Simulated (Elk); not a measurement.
# SiOs (Pm-3m) in Elk: reference runs

Aim: a first look at SiOs with PBE, on the cell as given and on a disturbed one.

All numbers are computed with Elk 11.2.3 (patched build); they aren't measurements. Logs are shortened: lines on timing, memory, paths and dates and some standing lists are left out, and cuts for length are marked.

## (1) The crystal as given

Symmetry: Pm-3m, No. 221, cubic system. The conventional cell has a = 2.938 Å, b = 2.938 Å, c = 2.938 Å, α = 90.00°, β = 90.00°, γ = 90.00°. Around Os (site symmetry m-3m) lie 8 Si at 2.54 Å. Si (site symmetry m-3m) has 8 Os at 2.54 Å as nearest neighbours.

The cell comes from a database or a generator and needn't be the stable form of this composition.

## (2) Single point, PBE

Input file elk.in:

```
tasks
  0
  33
  43
  53

xctype
  20

rgkmax
  10.0

gmaxvr
  20.0

lmaxapw
  10

lmaxo
  8

nrmtscf
  1.5

nxlo
  2

lorbcnd
  .true.

nempty
  8

epspot
  1e-06

epsengy
  1e-05

maxscl
  120

stype
  3

swidth
  0.001837466

tforce
  .true.

plot3d
  0 0 0
  1 0 0
  0 1 0
  0 0 1
  15 15 15

tshift
  .false.

sppath
  './'

avec
  5.55161662194 0.00000000000 0.00000000000
  0.00000000000 5.55161662194 0.00000000000
  0.00000000000 0.00000000000 5.55161662194

atoms
  2
  'Os.in'
  1
  0.0000000000 0.0000000000 0.0000000000   0.000 0.000 0.000
  'Si.in'
  1
  0.5000000000 0.5000000000 0.5000000000   0.000 0.000 0.000

ngridk
  9 9 9
```

Input file Os.in:

```
 'Os'                                       : spsymb
 'osmium'                                   : spname
  -76.0000                                  : spzn
   346768.0767                              : spmass
  0.229416E-06    2.5200    40.9981    700    : rminsp, rmt, rmaxsp, nrmt
  22                                        : nstsp
   1   0   1   2.00000  T                   : nsp, lsp, ksp, occsp, spcore
   2   0   1   2.00000  T
   2   1   1   2.00000  T
   2   1   2   4.00000  T
   3   0   1   2.00000  T
   3   1   1   2.00000  T
   3   1   2   4.00000  T
   3   2   2   4.00000  T
   3   2   3   6.00000  T
   4   0   1   2.00000  T
   4   1   1   2.00000  T
   4   1   2   4.00000  T
   4   2   2   4.00000  T
   4   2   3   6.00000  T
   4   3   3   6.00000  F
   4   3   4   8.00000  F
   5   0   1   2.00000  F
   5   1   1   2.00000  F
   5   1   2   4.00000  F
   5   2   2   4.00000  F
   5   2   3   2.00000  F
   6   0   1   2.00000  F
   1                                        : apword
    0.1500   0  F                           : apwe0, apwdm, apwve
   0                                        : nlx
   8                                        : nlorb
   0   2                                    : lorbl, lorbord
    0.1500   0  F                           : lorbe0, lorbdm, lorbve
    0.1500   1  F
   1   2                                    : lorbl, lorbord
    0.1500   0  F                           : lorbe0, lorbdm, lorbve
    0.1500   1  F
   2   2                                    : lorbl, lorbord
    0.1500   0  F                           : lorbe0, lorbdm, lorbve
    0.1500   1  F
   3   2                                    : lorbl, lorbord
    0.1500   0  F                           : lorbe0, lorbdm, lorbve
    0.1500   1  F
   3   2                                    : lorbl, lorbord
    0.1500   0  F                           : lorbe0, lorbdm, lorbve
   -1.8559   0  T
   0   2                                    : lorbl, lorbord
    0.1500   0  F                           : lorbe0, lorbdm, lorbve
   -3.3540   0  T
   1   2                                    : lorbl, lorbord
    0.1500   0  F                           : lorbe0, lorbdm, lorbve
   -1.7397   0  T
   2   2                                    : lorbl, lorbord
    0.1500   0  F                           : lorbe0, lorbdm, lorbve
   -0.2159   0  T
```

Input file Si.in:

```
 'Si'                                       : spsymb
 'silicon'                                  : spname
  -14.0000                                  : spzn
   51196.73458                              : spmass
  0.534522E-06    1.9800    46.0261    400    : rminsp, rmt, rmaxsp, nrmt
   7                                        : nstsp
   1   0   1   2.00000  T                   : nsp, lsp, ksp, occsp, spcore
   2   0   1   2.00000  T
   2   1   1   2.00000  T
   2   1   2   4.00000  T
   3   0   1   2.00000  F
   3   1   1   1.00000  F
   3   1   2   1.00000  F
   1                                        : apword
    0.1500   0  F                           : apwe0, apwdm, apwve
   0                                        : nlx
  3    : nlorb
   0   2                                    : lorbl, lorbord
    0.1500   0  F                           : lorbe0, lorbdm, lorbve
    0.1500   1  F
   1   2                                    : lorbl, lorbord
    0.1500   0  F                           : lorbe0, lorbdm, lorbve
    0.1500   1  F
   2   2
    0.3000   0  F
    0.3000   1  F
```

Potentials or basis: APW+lo converged.

Started as:

```console
$ OMP_NUM_THREADS=4 elk
```

INFO.OUT:

```text
┌─────────────────────────┐
│ Elk code version 11.2.3 │
└─────────────────────────┘

All units are atomic (Hartree, Bohr, etc.)

┌─────────────────────────────────────────────────┐
│ Ground-state run starting from atomic densities │
└─────────────────────────────────────────────────┘

Lattice vectors :
   5.551616622       0.000000000       0.000000000
   0.000000000       5.551616622       0.000000000
   0.000000000       0.000000000       5.551616622

Reciprocal lattice vectors :
   1.131775793       0.000000000       0.000000000
   0.000000000       1.131775793       0.000000000
   0.000000000       0.000000000       1.131775793

Unit cell volume      :    171.1033065
Brillouin zone volume :    1.449710228

Muffin-tin inner radius fraction :   0.1000000000E-01

Nuclei treated as point charges

Species : 1 (Os)
 parameters loaded from : Os.in
 name : osmium
 nuclear charge    :   -76.00000000
 electronic charge :    76.00000000
 atomic mass :    346768.0767
 muffin-tin radius :    2.520000000
 number of radial points in muffin-tin :   1049
 inner part over the whole radius :   0.9910134866E-02
 number on inner part of muffin-tin    :    758
 approximate nuclear radius :   0.1019601503E-03
 number of mesh points to nuclear radius :    411
 atomic positions (lattice), magnetic fields (Cartesian) :
  1 :   0.00000000  0.00000000  0.00000000    0.00000000  0.00000000  0.00000000

Species : 2 (Si)
 parameters loaded from : Si.in
 name : silicon
 nuclear charge    :   -14.00000000
 electronic charge :    14.00000000
 atomic mass :    51196.73458
 muffin-tin radius :    1.980000000
 number of radial points in muffin-tin :    597
 inner part over the whole radius :   0.9929626533E-02
 number on inner part of muffin-tin    :    420
 approximate nuclear radius :   0.5963282101E-04
 number of mesh points to nuclear radius :    197
 atomic positions (lattice), magnetic fields (Cartesian) :
  1 :   0.50000000  0.50000000  0.50000000    0.00000000  0.00000000  0.00000000

Total number of atoms per unit cell :    2
Total muffin-tin volume :    99.54827473
 ratio of muffin-tin to unit cell volume :   0.5818021683

Spin treatment :
 spin-unpolarised

Number of Bravais lattice symmetries :   48
Number of crystal symmetries         :   48
Crystal has inversion symmetry
Real symmetric eigensolver will be used

k-point grid :      9     9     9
k-point offset :    0.000000000       0.000000000       0.000000000
k-point set is reduced with full crystal symmetry group
Total number of k-points :       35

Muffin-tin radius times maximum |G+k| :    10.00000000
 using average radius
Maximum |G+k| for APW functions       :    4.444444444
Maximum (1/2)|G+k|²                   :    9.876543210
Maximum |G| for potential and density :    20.00000000
Constant for pseudocharge density :   13
 order of it for each species :   20  20
 order of it for pair densities of each species (exact exchange by exxq0 0: 22) :   20  15
Radial integration step length :    1

G-vector grid sizes :     36    36    36
Number of G-vectors :    23031

Maximum angular momentum used for
 APW functions            :   10
 outer part of muffin-tin :    8
 inner part of muffin-tin :    2

Total nuclear charge    :   -90.00000000
Total core charge       :    56.00000000
Total valence charge    :    34.00000000
Total excess charge     :    0.000000000
Total electronic charge :    90.00000000

Effective Wigner radius, rₛ :   0.7684974448

Number of empty states         :     16
Total number of valence states :     34
Total number of core states    :     56

Conduction state local-orbitals added automatically
Third-order local-orbitals added for an l without core states : F
Total number of local-orbitals :    239

Exchange-correlation functional :     20     0     0
[... 21 lines left out ...]

Energies :
 Fermi                       :     0.37318092261691
 sum of occupied eigenvalues :     -10753.722479179
 electron kinetic            :      19903.834472392
 core electron kinetic       :      19154.428085695
 Coulomb                     :     -37114.833100495
 Coulomb potential           :     -30182.166649519
 nuclear-nuclear             :     -1679.7683955665
 electron-nuclear            :     -40721.102773623
 Madelung                    :     -22023.749775736
 xc potential                :     -475.39030205255
 exchange                    :     -356.66653836803
 correlation                 :     -5.2555833634140
 electron entropic           :    -0.20140088291562E-03
 total energy                :     -17572.920951235

Density of states at Fermi energy :    20.06558723
 (states/Hartree/unit cell)

Estimated indirect band gap :   0.1674687524E-02
 from k-point 5 to k-point 34
Estimated direct band gap   :   0.1755797868E-02
 at k-point 34

Charges :
 core                        :    56.00000000
 valence                     :    34.00000000
 interstitial                :    3.710032980
 muffin-tins (core leakage)
  species : 1 (Os)
   atom 1                    :    74.51139910     ( -0.8260456283E-06)
  species : 2 (Si)
   atom 1                    :    11.77856792     (  0.4326633594E-02)
 total in muffin-tins        :    86.28996702
 total calculated charge     :    89.99586300
 total charge                :    90.00000000
 error                       :   0.4137002578E-02

┌─────────────────┐
│ Loop number : 2 │
└─────────────────┘

Energies :
 Fermi                       :     0.37473848702977
 sum of occupied eigenvalues :     -10753.695556131
 electron kinetic            :      19903.501637097
 core electron kinetic       :      19154.119874350
 Coulomb                     :     -37114.991589368
 Coulomb potential           :     -30181.983696204
 nuclear-nuclear             :     -1679.7683955665
 electron-nuclear            :     -40721.601527229
 Madelung                    :     -22023.999741266
 xc potential                :     -475.21349702343
 exchange                    :     -356.67454609168
 correlation                 :     -5.2556026481834
 electron entropic           :    -0.19935205138534E-03
 total energy                :     -17573.420300363

Density of states at Fermi energy :    19.88339797
 (states/Hartree/unit cell)

Estimated indirect band gap :   0.1677012276E-02
 from k-point 34 to k-point 34
Estimated direct band gap   :   0.1677012276E-02
 at k-point 34

Charges :
 core                        :    56.00000000
 valence                     :    34.00000000
 interstitial                :    3.705849055
 muffin-tins (core leakage)
  species : 1 (Os)
   atom 1                    :    74.51795734     ( -0.8263644915E-06)
  species : 2 (Si)
   atom 1                    :    11.77619360     (  0.4324414952E-02)
 total in muffin-tins        :    86.29415094
 total calculated charge     :    89.99586506
 total charge                :    90.00000000
 error                       :   0.4134940874E-02

RMS change in Kohn-Sham potential (target) :   0.3510928096     (  0.1000000000E-05)
Absolute change in total energy (target)   :   0.4993491277     (  0.1000000000E-04)

[... 14 loops left out; their totals and residuals stand in TOTENERGY.OUT and RMSDVS.OUT ...]

┌──────────────────┐
│ Loop number : 17 │
└──────────────────┘

Energies :
 Fermi                       :     0.58178162975330
 sum of occupied eigenvalues :     -10739.168590005
 electron kinetic            :      19909.683416112
 core electron kinetic       :      19154.719924492
 Coulomb                     :     -37119.523364045
 Coulomb potential           :     -30175.255486424
 nuclear-nuclear             :     -1679.7683955665
 electron-nuclear            :     -40736.873439207
 Madelung                    :     -22031.895620833
 xc potential                :     -473.59651969292
 exchange                    :     -356.93794317513
 correlation                 :     -5.2554088862180
 electron entropic           :    -0.15828564592311E-03
 total energy                :     -17572.033458280

Density of states at Fermi energy :    15.15182467
 (states/Hartree/unit cell)

Estimated indirect band gap :   0.1204557660E-01
 from k-point 33 to k-point 34
Estimated direct band gap   :   0.3100353558E-01
 at k-point 3

Charges :
 core                        :    56.00000000
 valence                     :    34.00000000
 interstitial                :    3.543565742
 muffin-tins (core leakage)
  species : 1 (Os)
   atom 1                    :    74.70686792     ( -0.8371370228E-06)
  species : 2 (Si)
   atom 1                    :    11.74956634     (  0.4086946512E-02)
 total in muffin-tins        :    86.45643426
 total calculated charge     :    89.99608651
 total charge                :    90.00000000
 error                       :   0.3913493434E-02

RMS change in Kohn-Sham potential (target) :   0.7967713975E-08 (  0.1000000000E-05)
Absolute change in total energy (target)   :   0.8165119652E-05 (  0.1000000000E-04)

Convergence targets achieved

┌──────────────────┐
│ Loop number : 18 │
└──────────────────┘

Energies :
 Fermi                       :     0.58178161825497
 sum of occupied eigenvalues :     -10739.168590837
 electron kinetic            :      19909.683415370
 core electron kinetic       :      19154.719924074
 Coulomb                     :     -37119.523363955
 Coulomb potential           :     -30175.255486436
 nuclear-nuclear             :     -1679.7683955665
 electron-nuclear            :     -40736.873439039
 Madelung                    :     -22031.895620737
 xc potential                :     -473.59651977065
 exchange                    :     -356.93794317191
 correlation                 :     -5.2554088862923
 electron entropic           :    -0.15828564023450E-03
 total energy                :     -17572.033458929

Density of states at Fermi energy :    15.15182424
 (states/Hartree/unit cell)

Estimated indirect band gap :   0.1204557622E-01
 from k-point 33 to k-point 34
Estimated direct band gap   :   0.3100353516E-01
 at k-point 3

Charges :
 core                        :    56.00000000
 valence                     :    34.00000000
 interstitial                :    3.543565745
 muffin-tins (core leakage)
  species : 1 (Os)
   atom 1                    :    74.70686792     ( -0.8371378541E-06)
  species : 2 (Si)
   atom 1                    :    11.74956633     (  0.4086946516E-02)
 total in muffin-tins        :    86.45643426
 total calculated charge     :    89.99608651
 total charge                :    90.00000000
 error                       :   0.3913493438E-02

┌──────────────────────────────┐
│ Self-consistent loop stopped │
└──────────────────────────────┘

Warning : the lowest level lies among the core levels :   -2.594267843      -2.761491574

Warning : core states of species 2 leak from the muffin-tin :   0.4086946516E-02

Wrote STATE.OUT

Warning : forces can be off the total's slope at a low rgkmax or by a GGA

Forces :
 species :    1 (Os)
  atom :    1
   Hellmann-Feynman          :    -0.00000000   -0.00000000    0.00000000
   IBS                       :     0.00000000    0.00000000    0.00000000
   total force               :    -0.00000000    0.00000000    0.00000000
   total magnitude           :     0.00000000
 species :    2 (Si)
  atom :    1
   Hellmann-Feynman          :    -0.00000000    0.00000000    0.00000000
   IBS                       :     0.00000000    0.00000000    0.00000000
   total force               :     0.00000000    0.00000000    0.00000000
   total magnitude           :     0.00000000
```

Run time: 27 s. Hardware: 4 threads of Arm Neoverse V1, shared host; peak memory 0.19 GiB.

The run converged, but a check on its numbers failed (symmetry, net force, bounds or a known fault of this set-up), so they aren't taken as properties of the crystal.

Caveat: a ghost state spoils this run; some core charge leaks from the spheres.

## (3) Single point, PBE (atoms moved at random, drawn with an rms of 0.05 Å)

elk.in: that of step 2 with these lines changed.

```diff
@@ -2,5 +2,2 @@
   0
-  33
-  43
-  53
 
@@ -51,12 +48,2 @@
 
-plot3d
-  0 0 0
-  1 0 0
-  0 1 0
-  0 0 1
-  15 15 15
-
-tshift
-  .false.
-
 sppath
@@ -73,6 +60,6 @@
   1
-  0.0000000000 0.0000000000 0.0000000000   0.000 0.000 0.000
+  0.0035010000 -0.0118650000 0.0240820000   0.000 0.000 0.000
   'Si.in'
   1
-  0.5000000000 0.5000000000 0.5000000000   0.000 0.000 0.000
+  0.5043870000 0.4873360000 0.4985790000   0.000 0.000 0.000
```

Os.in: that of step 2 with these lines changed.

```diff
@@ -4,3 +4,3 @@
    346768.0767                              : spmass
-  0.229416E-06    2.5200    40.9981    700    : rminsp, rmt, rmaxsp, nrmt
+  0.229416E-06    2.4700    40.9981    700    : rminsp, rmt, rmaxsp, nrmt
   22                                        : nstsp
```

Si.in: that of step 2 with these lines changed.

```diff
@@ -4,3 +4,3 @@
    51196.73458                              : spmass
-  0.534522E-06    1.9800    46.0261    400    : rminsp, rmt, rmaxsp, nrmt
+  0.534522E-06    1.9400    46.0261    400    : rminsp, rmt, rmaxsp, nrmt
    7                                        : nstsp
```

Potentials or basis: APW+lo converged.

Started as:

```console
$ OMP_NUM_THREADS=4 elk
```

Run time: 11 min. Hardware: 4 threads of Arm Neoverse V1, shared host; peak memory 0.42 GiB.

The run converged, but a check on its numbers failed (symmetry, net force, bounds or a known fault of this set-up), so they aren't taken as properties of the crystal.

Caveat: a ghost state spoils this run; some core charge leaks from the spheres.
